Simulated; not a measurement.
From input file to script: BP, space group P6_3mc.

```yaml
crystal:
  lattice:
    - [3.18831564, 0.0, 0.0]
    - [-1.59415782, 2.76116234, 0.0]
    - [0.0, 0.0, 5.29007353]
  atoms:
    - { symbol: B, position: [0.6666666666666666, 0.3333333333333333, 0.50040734] }
    - { symbol: B, position: [0.3333333333333333, 0.6666666666666666, 0.0004072999999999999] }
    - { symbol: P, position: [0.6666666666666666, 0.3333333333333333, 0.87459266] }
    - { symbol: P, position: [0.3333333333333333, 0.6666666666666666, 0.37459266] }
basis:
  ecutwfc: 450.0
kpoints:
  mp_grid:
    grid: [6, 6, 4]
hamiltonian:
  xc: lda
scf:
  convergence:
    dr2_threshold: 1.0e-09
  occupations:
    method: fixed
dielectric: {}
```

`eps_bp.py`:
```python
"""High-frequency dielectric tensor and Born charges of BP."""

import dft as az
from ase import Atoms
import numpy as np

params = {
    "functional": "LDA",
    "ecut": 450,
    "kgrid": (6, 6, 4),
    "tolerance": 1e-09,
    "filling": "fixed",
}


def main() -> None:
    atoms = Atoms(
        ["B", "B", "P", "P"],
        scaled_positions=[
            (2 / 3, 1 / 3, 0.50040734),
            (1 / 3, 2 / 3, 0.0004073),
            (2 / 3, 1 / 3, 0.87459266),
            (1 / 3, 2 / 3, 0.37459266),
        ],
        cell=[
            (3.18831564, 0.0, 0.0),
            (-1.59415782, 2.76116234, 0.0),
            (0.0, 0.0, 5.29007353),
        ],
        pbc=True,
    )
    bp = az.Crystal.from_ase(atoms)

    # an insulator: whole occupations
    base = (
        bp.calculation()
        .functional(params["functional"])
        .basis(params["ecut"])
        .kpoints(*params["kgrid"])
        .scf(tolerance=params["tolerance"])
        .occupations(params["filling"])
        .dielectric()
    )
    result = base.run()
    response = result.dielectric
    eps = np.asarray(response.eps_inf)

    print("eps_inf")
    print(np.round(eps, 3) + 0.0)
    for site, z in zip(result.lattice.sites, response.zstar_e):
        print(f"{site.symbol:2s} Z* trace/3 = {np.trace(z) / 3:+.3f} e")
    print(f"charge neutrality missed by {response.zstar_sum_residual_pre_e:.4f} e before the sum rule")


if __name__ == "__main__":
    main()
```

Output of `python eps_bp.py`:
```text
eps_inf
[[8.973 0.    0.   ]
 [0.    8.973 0.   ]
 [0.    0.    9.483]]
B  Z* trace/3 = -0.575 e
B  Z* trace/3 = -0.575 e
P  Z* trace/3 = +0.575 e
P  Z* trace/3 = +0.575 e
charge neutrality missed by 0.0109 e before the sum rule
```

The Fermi level of a run with fixed occupations marks the highest occupied state on its mesh, not mid-gap. Averages over directions belong to no single polarisation, least of all in layered crystals. Pressure is positive in compression. The structure comes from a database of computed cells and needn't be a stable or known phase. This is the electronic (clamped-ion) response; a semilocal gap that is too small tends to raise it. The typed mesh is that of the SCF; the response is solved on denser meshes that the run picks. Wall time of the script: 76 s on 1 thread of Arm Neoverse N1, on a shared host, peak memory 0.58 GiB.

(Lines on the test bed's own set-up are left out of the output.)
